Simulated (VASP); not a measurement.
A run of VASP 6.6.1:

The input INCAR:

```
ALGO     = Normal         # electronic algorithm
EDIFF    = 1E-7           # SCF threshold, eV
ENCUT    = 520            # plane-wave cutoff, eV
GGA      = PE             # functional
ISIF     = 2              # what is computed and relaxed
ISMEAR   = 0              # smearing method
IVDW     = 13             # dispersion correction
LASPH    = True           # aspherical terms in the spheres
LCHARG   = False          # write CHGCAR
LREAL    = False          # projectors in reciprocal space
LWAVE    = False          # write WAVECAR
NBANDS   = 24             # bands
NELM     = 60             # most SCF steps
PREC     = Accurate       # precision mode
SIGMA    = 0.01           # smearing width, eV
```

The input KPOINTS:

```
k-points
0
Gamma
  8 8 6
```

The input POSCAR:

```
YN
1.0
    4.0398700000      0.0000000000      0.0000000000
   -2.0199350000      3.4986300480      0.0000000000
    0.0000000000      0.0000000000      4.9298340000
Y N
2 2
Direct
    0.3333330000      0.6666670000      0.7500000000
    0.6666670000      0.3333330000      0.2500000000
    0.3333330000      0.6666670000      0.2500000000
    0.6666670000      0.3333330000      0.7500000000
```

Potentials or basis: VASP PAW PBE potentials, release 64 (Y_sv, N).

Launch:

```sh
$ cat potpaw_PBE.64/Y_sv/POTCAR potpaw_PBE.64/N/POTCAR > POTCAR
$ mpirun -np 1 vasp_std > vasp.out
```

Hardware: 1 thread of AMD EPYC 9R45 (Zen 5), on a shared host.

Task: Estimate the wall time of this run.

Result: Wall time 46 s on 1 thread of AMD EPYC 9R45 (Zen 5), on a shared host, peak memory 0.19 GiB. Counts: scf iterations 16, k points 40.
